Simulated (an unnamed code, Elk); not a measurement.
## Code against code: Ca (Fm-3m)

```yaml
crystal:
  lattice:
    - [0.00000, 2.79420, 2.79420]
    - [2.79420, 0.00000, 2.79420]
    - [2.79420, 2.79420, 0.00000]
  atoms:
    - { symbol: Ca, position: [0.00000, 0.00000, 0.00000] }
```

Cell and positions are as listed in the database, not relaxed. Both programs use LDA, scalar-relativistic bands, a 8×8×8 mesh for the density and a 16×16×16 mesh for the levels. Elk 11.2.3 with local patches: APW+lo, RKmax 7.5, extra and conduction local orbitals on the fine mesh. The unnamed code: LAPW with a basis error target of 1 meV/atom.

Task: How do the interband spectra along x compare, as means of ε₂ over windows of 3 eV (independent particles; Gaussian lines of σ = 0.15 eV in the unnamed code, Lorentzian lines of half width 0.11 eV in Elk)?

Result: 

```csv
window (eV),Elk,unnamed code,unnamed code/Elk
3 to 6,2.32,2.34,1.01
6 to 9,0.32,0.27,0.84
9 to 12,0.09,0.07,–
12 to 15,0.02,0.01,–
15 to 18,0.02,0.01,–
```

Lorentzian tails move some weight between windows, most of all next to a gap or a strong peak.

Caveats: these sums move with the mesh, by several per cent and more for small sheets; Fermi surface not resolved by the mesh.

Wall-clock: LDA band structure in the unnamed code, 9.5 s, on one thread of Intel Xeon 6975P-C (Granite Rapids). Time covers all that its run computed. The hosts were shared, so times are rough. The unnamed code was a development build.
